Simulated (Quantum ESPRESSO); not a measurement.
# NbRu (P4/mmm) in Quantum ESPRESSO: a series of runs

The runs below take NbRu through band structure, with PBEsol.

Everything below comes from runs of Quantum ESPRESSO 7.5. Logs are shortened: lines on timing, memory, paths and dates and some standing lists are left out, and cuts for length are marked.

## (1) The crystal as given

It takes space group P4/mmm (No. 123, tetragonal). Conventional cell: a = 3.000 Å, b = 3.000 Å, c = 3.380 Å, α = 90.00°, β = 90.00°, γ = 90.00°. Ru (site symmetry 4/mmm) has 8 Nb at 2.71 Å and 4 Ru at 3.00 Å as nearest neighbours. Nb (site symmetry 4/mmm) is surrounded by 8 Ru at 2.71 Å and 4 Nb at 3.00 Å.

## (2) Band structure, PBEsol

pw.in reads:

```
&CONTROL
  calculation = 'scf'
  prefix = 'pwscf'
  outdir = './tmp'
  pseudo_dir = './pseudo'
  tprnfor = .true.
  tstress = .true.
  disk_io = 'low'
/
&SYSTEM
  ibrav = 0
  celldm(1) = 8
  nat = 2
  ntyp = 2
  ecutwfc = 84
  nbnd = 22
  occupations = 'smearing'
  smearing = 'fd'
  degauss = 0.00367493
/
&ELECTRONS
  conv_thr = 4d-10
  electron_maxstep = 120
  mixing_beta = 0.5
/
ATOMIC_SPECIES
Ru   101.0700 Ru.upf
Nb    92.9064 Nb.upf
CELL_PARAMETERS alat
  0.7086472967347   0.0000000000000   0.0000000000000
  0.0000000000000   0.7086472967347   0.0000000000000
  0.0000000000000   0.0000000000000   0.7984092876544
ATOMIC_POSITIONS crystal
Ru     0.5000000000    0.5000000000    0.5000000000
Nb     0.0000000000    0.0000000000    0.0000000000
K_POINTS automatic
9 9 8 0 0 0
```

pp_density.in reads:

```
&INPUTPP
  prefix = 'pwscf'
  outdir = './tmp'
  filplot = 'density.dat'
  plot_num = 0
/
&PLOT
  nfile = 1
  filepp(1) = 'density.dat'
  iflag = 3
  output_format = 6
  fileout = 'density.cube'
/
```

pp_potential.in reads:

```
&INPUTPP
  prefix = 'pwscf'
  outdir = './tmp'
  filplot = 'potential.dat'
  plot_num = 11
/
&PLOT
  nfile = 1
  filepp(1) = 'potential.dat'
  iflag = 3
  output_format = 6
  fileout = 'potential.cube'
/
```

pp_elf.in reads:

```
&INPUTPP
  prefix = 'pwscf'
  outdir = './tmp'
  filplot = 'elf.dat'
  plot_num = 8
/
&PLOT
  nfile = 1
  filepp(1) = 'elf.dat'
  iflag = 3
  output_format = 6
  fileout = 'elf.cube'
/
```

bands.in reads:

```
&CONTROL
  calculation = 'bands'
  prefix = 'pwscf'
  outdir = './tmp'
  pseudo_dir = './pseudo'
  disk_io = 'low'
  verbosity = 'high'
/
&SYSTEM
  ibrav = 0
  celldm(1) = 8
  nat = 2
  ntyp = 2
  ecutwfc = 84
  nbnd = 22
  occupations = 'smearing'
  smearing = 'fd'
  degauss = 0.00367493
/
&ELECTRONS
  conv_thr = 1d-08
  electron_maxstep = 120
  mixing_beta = 0.5
  diago_full_acc = .true.
  startingwfc = 'random'
/
ATOMIC_SPECIES
Ru   101.0700 Ru.upf
Nb    92.9064 Nb.upf
CELL_PARAMETERS alat
  0.7086472967347   0.0000000000000   0.0000000000000
  0.0000000000000   0.7086472967347   0.0000000000000
  0.0000000000000   0.0000000000000   0.7984092876544
ATOMIC_POSITIONS crystal
Ru     0.5000000000    0.5000000000    0.5000000000
Nb     0.0000000000    0.0000000000    0.0000000000
K_POINTS crystal
60
 0.0000000000  0.0000000000  0.0000000000 1
 0.0000000000  0.1000000000  0.0000000000 1
 0.0000000000  0.2000000000  0.0000000000 1
 0.0000000000  0.3000000000  0.0000000000 1
 0.0000000000  0.4000000000  0.0000000000 1
 0.0000000000  0.5000000000  0.0000000000 1
 0.1000000000  0.5000000000  0.0000000000 1
 0.2000000000  0.5000000000  0.0000000000 1
 0.3000000000  0.5000000000  0.0000000000 1
 0.4000000000  0.5000000000  0.0000000000 1
 0.5000000000  0.5000000000  0.0000000000 1
 0.4375000000  0.4375000000  0.0000000000 1
 0.3750000000  0.3750000000  0.0000000000 1
 0.3125000000  0.3125000000  0.0000000000 1
 0.2500000000  0.2500000000  0.0000000000 1
 0.1875000000  0.1875000000  0.0000000000 1
 0.1250000000  0.1250000000  0.0000000000 1
 0.0625000000  0.0625000000  0.0000000000 1
 0.0000000000  0.0000000000  0.0000000000 1
 0.0000000000  0.0000000000  0.1000000000 1
 0.0000000000  0.0000000000  0.2000000000 1
 0.0000000000  0.0000000000  0.3000000000 1
 0.0000000000  0.0000000000  0.4000000000 1
 0.0000000000  0.0000000000  0.5000000000 1
 0.0000000000  0.0833333333  0.5000000000 1
 0.0000000000  0.1666666667  0.5000000000 1
 0.0000000000  0.2500000000  0.5000000000 1
 0.0000000000  0.3333333333  0.5000000000 1
 0.0000000000  0.4166666667  0.5000000000 1
 0.0000000000  0.5000000000  0.5000000000 1
 0.0833333333  0.5000000000  0.5000000000 1
 0.1666666667  0.5000000000  0.5000000000 1
 0.2500000000  0.5000000000  0.5000000000 1
 0.3333333333  0.5000000000  0.5000000000 1
 0.4166666667  0.5000000000  0.5000000000 1
 0.5000000000  0.5000000000  0.5000000000 1
 0.4500000000  0.4500000000  0.5000000000 1
 0.4000000000  0.4000000000  0.5000000000 1
 0.3500000000  0.3500000000  0.5000000000 1
 0.3000000000  0.3000000000  0.5000000000 1
 0.2500000000  0.2500000000  0.5000000000 1
 0.2000000000  0.2000000000  0.5000000000 1
 0.1500000000  0.1500000000  0.5000000000 1
 0.1000000000  0.1000000000  0.5000000000 1
 0.0500000000  0.0500000000  0.5000000000 1
 0.0000000000  0.0000000000  0.5000000000 1
 0.0000000000  0.5000000000  0.0000000000 1
 0.0000000000  0.5000000000  0.0833333333 1
 0.0000000000  0.5000000000  0.1666666667 1
 0.0000000000  0.5000000000  0.2500000000 1
 0.0000000000  0.5000000000  0.3333333333 1
 0.0000000000  0.5000000000  0.4166666667 1
 0.0000000000  0.5000000000  0.5000000000 1
 0.5000000000  0.5000000000  0.0000000000 1
 0.5000000000  0.5000000000  0.0833333333 1
 0.5000000000  0.5000000000  0.1666666667 1
 0.5000000000  0.5000000000  0.2500000000 1
 0.5000000000  0.5000000000  0.3333333333 1
 0.5000000000  0.5000000000  0.4166666667 1
 0.5000000000  0.5000000000  0.5000000000 1
```

Potentials or basis: PseudoDojo 0.4.1 SR PBEsol standard.

Started as:

```
$ OMP_NUM_THREADS=1 mpirun -n 2 pw.x -nk 2 -in pw.in > pw.out
$ OMP_NUM_THREADS=1 mpirun -n 1 pp.x -in pp_density.in > pp_density.out
$ OMP_NUM_THREADS=1 mpirun -n 1 pp.x -in pp_potential.in > pp_potential.out
$ OMP_NUM_THREADS=1 mpirun -n 1 pp.x -in pp_elf.in > pp_elf.out
$ OMP_NUM_THREADS=1 mpirun -n 2 pw.x -nk 2 -in bands.in > bands.out
```

pw.out:

```text
This program is part of the open-source Quantum ESPRESSO suite
     for quantum simulation of materials; please cite
         "P. Giannozzi et al., J. Phys.:Condens. Matter 21 395502 (2009);
         "P. Giannozzi et al., J. Phys.:Condens. Matter 29 465901 (2017);
         "P. Giannozzi et al., J. Chem. Phys. 152 154105 (2020);
     in publications or presentations arising from this work. More details at

     Message from routine setup:
     using ibrav=0 with symmetry is DISCOURAGED, use correct ibrav instead

     K-points division:     npool     =       2
     Subspace diagonalization in iterative solution of the eigenvalue problem:
     a serial algorithm will be used

     G-vector sticks info
     --------------------
     sticks:   dense  smooth     PW     G-vecs:    dense   smooth      PW
     Sum         861     861    253                21393    21393    3497

     Using Slab Decomposition

     bravais-lattice index     =            0
     lattice parameter (alat)  =       8.0000  a.u.
     unit-cell volume          =     205.2843 (a.u.)^3
     number of atoms/cell      =            2
     number of atomic types    =            2
     number of electrons       =        29.00
     number of Kohn-Sham states=           22
     kinetic-energy cutoff     =      84.0000  Ry
     charge density cutoff     =     336.0000  Ry
     scf convergence threshold =      4.0E-10
     mixing beta               =       0.5000
     number of iterations used =            8  plain     mixing
     Exchange-correlation= PBESOL
                           (   1   4  10   8   0   0   0)

     celldm(1)=   8.000000  celldm(2)=   0.000000  celldm(3)=   0.000000
     celldm(4)=   0.000000  celldm(5)=   0.000000  celldm(6)=   0.000000

     crystal axes: (cart. coord. in units of alat)
               a(1) = (   0.708647   0.000000   0.000000 )
               a(2) = (   0.000000   0.708647   0.000000 )
               a(3) = (   0.000000   0.000000   0.798409 )

     reciprocal axes: (cart. coord. in units 2 pi/alat)
               b(1) = (  1.411139  0.000000  0.000000 )
               b(2) = (  0.000000  1.411139  0.000000 )
               b(3) = (  0.000000  0.000000  1.252490 )

     PseudoPot. # 1 for Ru read from file:
     Ru.upf
     Pseudo is Norm-conserving + core correction, Zval = 16.0
     Generated using ONCVPSP code by D. R. Hamann
     Using radial grid of 1584 points,  6 beta functions with:
                l(1) =   0
                l(2) =   0
                l(3) =   1
                l(4) =   1
                l(5) =   2
                l(6) =   2

     PseudoPot. # 2 for Nb read from file:
     Nb.upf
     Pseudo is Norm-conserving + core correction, Zval = 13.0
     Generated using ONCVPSP code by D. R. Hamann
     Using radial grid of 1660 points,  6 beta functions with:
                l(1) =   0
                l(2) =   0
                l(3) =   1
                l(4) =   1
                l(5) =   2
                l(6) =   2

     atomic species   valence    mass     pseudopotential
     Ru               16.00   101.07000     Ru( 1.00)
     Nb               13.00    92.90640     Nb( 1.00)

     16 Sym. Ops., with inversion, found

   Cartesian axes

     site n.     atom                  positions (alat units)
         1        Ru     tau(   1) = (   0.3543236   0.3543236   0.3992046  )
         2        Nb     tau(   2) = (   0.0000000   0.0000000   0.0000000  )

     number of k points=    75  Fermi-Dirac smearing, width (Ry)=  0.0037
                       cart. coord. in units 2pi/alat
        k(    1) = (   0.0000000   0.0000000   0.0000000), wk =   0.0030864
        k(    2) = (   0.0000000   0.0000000   0.1565613), wk =   0.0061728
        k(    3) = (   0.0000000   0.0000000   0.3131226), wk =   0.0061728
        k(    4) = (   0.0000000   0.0000000   0.4696839), wk =   0.0061728
        k(    5) = (   0.0000000   0.0000000  -0.6262452), wk =   0.0030864
        k(    6) = (   0.0000000   0.1567932   0.0000000), wk =   0.0123457
[... 67 lines left out ...]
        k(   74) = (   0.6271730   0.6271730   0.4696839), wk =   0.0246914
        k(   75) = (   0.6271730   0.6271730  -0.6262452), wk =   0.0123457

     Dense  grid:    21393 G-vectors     FFT dimensions: (  36,  36,  40)

     Initial potential from superposition of free atoms

     starting charge      28.9972, renormalised to      29.0000
     Starting wfcs are   20 randomized atomic wfcs +    2 random wfcs

     Self-consistent Calculation

     iteration #  1     ecut=    84.00 Ry     beta= 0.50
     Davidson diagonalization with overlap
     ethr =  1.00E-02,  avg # of iterations =  3.3

     Threshold (ethr) on eigenvalues was too large:
     Diagonalizing with lowered threshold

     Davidson diagonalization with overlap
     ethr =  7.42E-04,  avg # of iterations =  1.0

     total energy              =    -326.54310177 Ry
     estimated scf accuracy    <       0.22226337 Ry

     iteration #  2     ecut=    84.00 Ry     beta= 0.50
     Davidson diagonalization with overlap
     ethr =  7.66E-04,  avg # of iterations =  2.2

     total energy              =    -326.57375145 Ry
     estimated scf accuracy    <       0.00994637 Ry

     iteration #  3     ecut=    84.00 Ry     beta= 0.50
     Davidson diagonalization with overlap
     ethr =  3.43E-05,  avg # of iterations =  3.6

     total energy              =    -326.57110646 Ry
     estimated scf accuracy    <       0.03996484 Ry

     iteration #  4     ecut=    84.00 Ry     beta= 0.50
     Davidson diagonalization with overlap
     ethr =  3.43E-05,  avg # of iterations =  1.9

     total energy              =    -326.57578364 Ry
     estimated scf accuracy    <       0.00164355 Ry

     iteration #  5     ecut=    84.00 Ry     beta= 0.50
     Davidson diagonalization with overlap
     ethr =  5.67E-06,  avg # of iterations =  1.3
[... 15 lines left out ...]
     total energy              =    -326.57591903 Ry
     estimated scf accuracy    <       0.00000013 Ry

     iteration #  8     ecut=    84.00 Ry     beta= 0.50
     Davidson diagonalization with overlap
     ethr =  4.35E-10,  avg # of iterations =  2.0

     total energy              =    -326.57591906 Ry
     estimated scf accuracy    <          6.4E-09 Ry

     iteration #  9     ecut=    84.00 Ry     beta= 0.50
     Davidson diagonalization with overlap
     ethr =  2.20E-11,  avg # of iterations =  2.0

     total energy              =    -326.57591906 Ry
     estimated scf accuracy    <          6.4E-10 Ry

     iteration # 10     ecut=    84.00 Ry     beta= 0.50
     Davidson diagonalization with overlap
     ethr =  2.20E-12,  avg # of iterations =  1.1

     End of self-consistent calculation

          k = 0.0000 0.0000 0.0000 (  2695 PWs)   bands (ev):

   -51.0341 -33.4151 -21.1042 -20.9861 -20.9861  -9.4156  -9.2186  -9.2186
    14.2276  15.8051  16.0780  19.3894  19.3894  20.4185  22.0087  23.4834
    25.6137  25.8228  25.8228  28.7054  31.8450  31.8450

          k = 0.0000 0.0000 0.1566 (  2667 PWs)   bands (ev):

   -51.0336 -33.4145 -21.1077 -20.9847 -20.9847  -9.4548  -9.2206  -9.2206
    14.5260  16.0263  16.2241  19.4515  19.4515  20.5019  21.6634  23.4308
    25.1687  25.1687  25.4452  27.9314  32.8221  32.8221

          k = 0.0000 0.0000 0.3131 (  2683 PWs)   bands (ev):

   -51.0323 -33.4129 -21.1159 -20.9812 -20.9812  -9.5485  -9.2253  -9.2253
    15.3506  16.6008  16.6499  19.6420  19.6420  20.7253  20.7963  23.1646
    23.9322  23.9322  25.0231  26.3607  35.0039  35.0039

          k = 0.0000 0.0000 0.4697 (  2682 PWs)   bands (ev):

   -51.0311 -33.4113 -21.1241 -20.9778 -20.9778  -9.6408  -9.2299  -9.2299
    16.4536  17.2212  17.2961  19.7534  19.9322  19.9322  20.9925  22.4694
    22.8544  22.8544  24.5659  25.1527  37.5543  37.5544

          k = 0.0000 0.0000-0.6262 (  2666 PWs)   bands (ev):

   -51.0305 -33.4106 -21.1275 -20.9763 -20.9763  -9.6786  -9.2319  -9.2319
    17.1895  17.3759  17.7931  19.1028  20.1146  20.1146  21.1226  21.9340
    22.3895  22.3895  24.3595  24.7727  36.9371  38.5906
[... 399 lines left out ...]
   -51.0041 -33.2952 -21.1608 -21.1595 -21.0622  -9.7430  -9.7385  -9.3593
    16.1641  16.4089  17.2323  17.3221  21.6187  22.3256  23.0258  23.3026
    24.5082  25.9334  26.9732  27.7369  33.1837  33.9031

          k = 0.6272 0.6272 0.3131 (  2677 PWs)   bands (ev):

   -51.0031 -33.2899 -21.1545 -21.1543 -21.0823  -9.7546  -9.7533  -9.4339
    16.8541  17.0290  17.5289  17.6788  20.9486  21.0498  22.5612  22.6055
    24.6613  25.9181  28.7699  29.5772  31.6176  33.7579

          k = 0.6272 0.6272 0.4697 (  2689 PWs)   bands (ev):

   -51.0021 -33.2847 -21.1490 -21.1482 -21.1023  -9.7682  -9.7661  -9.5078
    17.5855  17.8460  18.0406  18.3305  19.8511  19.8901  21.9185  22.4180
    24.8270  25.9433  30.3461  30.4480  31.3974  32.9255

          k = 0.6272 0.6272-0.6262 (  2674 PWs)   bands (ev):

   -51.0017 -33.2825 -21.1468 -21.1456 -21.1107  -9.7743  -9.7708  -9.5381
    18.0462  18.1900  18.5869  18.8826  19.1208  19.1909  21.4368  22.3856
    24.9006  25.9561  29.9665  31.3402  31.9951  32.5322

     the Fermi energy is    21.7608 ev

!    total energy              =    -326.57591906 Ry
     estimated scf accuracy    <          1.6E-11 Ry
     smearing contrib. (-TS)   =      -0.00186196 Ry
     internal energy E=F+TS    =    -326.57405709 Ry

     The total energy is F=E-TS. E is the sum of the following terms:
     one-electron contribution =     -51.04683776 Ry
     hartree contribution      =      45.39190739 Ry
     xc contribution           =     -60.00620688 Ry
     ewald contribution        =    -260.91291985 Ry

     convergence has been achieved in  10 iterations

     Forces acting on atoms (cartesian axes, Ry/au):

     atom    1 type  1   force =     0.00000000    0.00000000    0.00000000
     atom    2 type  2   force =     0.00000000    0.00000000    0.00000000

     Total force =     0.000000     Total SCF correction =     0.000000

     Computing stress (Cartesian axis) and pressure

          total   stress  (Ry/bohr**3)                   (kbar)     P=       50.37
   0.00038895   0.00000000   0.00000000           57.22        0.00        0.00
   0.00000000   0.00038895   0.00000000            0.00       57.22        0.00
   0.00000000   0.00000000   0.00024930            0.00        0.00       36.67

=------------------------------------------------------------------------------=
   JOB DONE.
=------------------------------------------------------------------------------=
```

Run time: 65 s. Hardware: 2 MPI ranks of Arm Neoverse V1, shared host; peak memory 0.2 GiB.

Results:

```
Free energy            : -4443.2917 eV
Pressure               : 5.0 GPa
Band gap on the k mesh : none (metal or under the smearing width)
```

Levels at the corners of the path, in eV from the Fermi level:
| point | band 12 | band 13 | band 14 | band 15 | band 16 | band 17 | band 18 | band 19 |
| --- | --- | --- | --- | --- | --- | --- | --- | --- |
| Γ | -2.37 | -2.37 | -1.34 | 0.25 | 1.72 | 3.85 | 4.06 | 4.06 |
| X | -2.52 | -2.14 | -1.84 | -1.12 | -0.93 | 0.25 | 1.99 | 2.15 |
| M | -4.68 | 0.53 | 1.30 | 2.13 | 2.13 | 2.89 | 4.42 | 4.42 |
| Γ | -2.37 | -2.37 | -1.34 | 0.25 | 1.72 | 3.85 | 4.06 | 4.06 |
| Z | -2.66 | -1.65 | -1.65 | -0.64 | 0.17 | 0.63 | 0.63 | 2.60 |
| R | -3.41 | -0.91 | 0.76 | 0.78 | 1.14 | 1.30 | 3.71 | 4.00 |
| A | -3.16 | -2.56 | -2.56 | -0.29 | 0.57 | 3.22 | 4.49 | 8.00 |
| Z | -2.66 | -1.65 | -1.65 | -0.64 | 0.17 | 0.63 | 0.63 | 2.60 |
| X | -2.52 | -2.14 | -1.84 | -1.12 | -0.93 | 0.25 | 1.99 | 2.15 |
| R | -3.41 | -0.91 | 0.76 | 0.78 | 1.14 | 1.30 | 3.71 | 4.00 |
| M | -4.68 | 0.53 | 1.30 | 2.13 | 2.13 | 2.89 | 4.42 | 4.42 |
| A | -3.16 | -2.56 | -2.56 | -0.29 | 0.57 | 3.22 | 4.49 | 8.00 |

## (3) Band structure, PBEsol, spin-orbit coupling, no magnetisation

Edit pw.in of step 2 so:

```diff
@@ -15,3 +15,3 @@
   ecutwfc = 84
-  nbnd = 22
+  nbnd = 44
   occupations = 'smearing'
@@ -19,2 +19,4 @@
   degauss = 0.00367493
+  noncolin = .true.
+  lspinorb = .true.
 /
```

Edit bands.in of step 2 so:

```diff
@@ -14,3 +14,3 @@
   ecutwfc = 84
-  nbnd = 22
+  nbnd = 44
   occupations = 'smearing'
@@ -18,2 +18,4 @@
   degauss = 0.00367493
+  noncolin = .true.
+  lspinorb = .true.
 /
```

Potentials or basis: PseudoDojo 0.4 FR PBEsol standard.

Started as:

```
$ OMP_NUM_THREADS=1 mpirun -n 2 pw.x -nk 2 -in pw.in > pw.out
$ OMP_NUM_THREADS=1 mpirun -n 2 pw.x -nk 2 -in bands.in > bands.out
```

Wall time 4.9 min (2 MPI ranks of Arm Neoverse V1, shared host); peak memory 0.48 GiB.

Results (log left out):

```yaml
Free_energy: -4443.1815 eV
Pressure: 5.4 GPa
Band_gap_on_the_k_mesh: none (metal or under the smearing width)
```

Stress tensor (GPa, compression positive):
```
6.13 0.00 0.00
0.00 6.13 0.00
0.00 0.00 4.08
```

Levels at the corners of the path, in eV from the Fermi level:
```csv
point,band 26,band 27,band 28,band 29,band 30,band 31,band 32,band 33,band 34,band 35
Γ,-2.33,-1.34,-1.34,0.26,0.26,1.73,1.73,3.83,3.83,4.00
X,-2.15,-1.84,-1.84,-1.11,-1.11,-0.93,-0.93,0.26,0.26,2.00
M,0.53,1.30,1.30,2.10,2.10,2.13,2.13,2.89,2.89,4.36
Γ,-2.33,-1.34,-1.34,0.26,0.26,1.73,1.73,3.83,3.83,4.00
Z,-1.75,-1.57,-1.57,-0.63,-0.63,0.19,0.19,0.56,0.56,0.69
R,-0.91,0.70,0.70,0.84,0.84,1.13,1.13,1.29,1.29,3.70
A,-2.62,-2.50,-2.50,-0.29,-0.29,0.57,0.57,3.23,3.23,4.49
Z,-1.75,-1.57,-1.57,-0.63,-0.63,0.19,0.19,0.56,0.56,0.69
X,-2.15,-1.84,-1.84,-1.11,-1.11,-0.93,-0.93,0.26,0.26,2.00
R,-0.91,0.70,0.70,0.84,0.84,1.13,1.13,1.29,1.29,3.70
M,0.53,1.30,1.30,2.10,2.10,2.13,2.13,2.89,2.89,4.36
A,-2.62,-2.50,-2.50,-0.29,-0.29,0.57,0.57,3.23,3.23,4.49
```
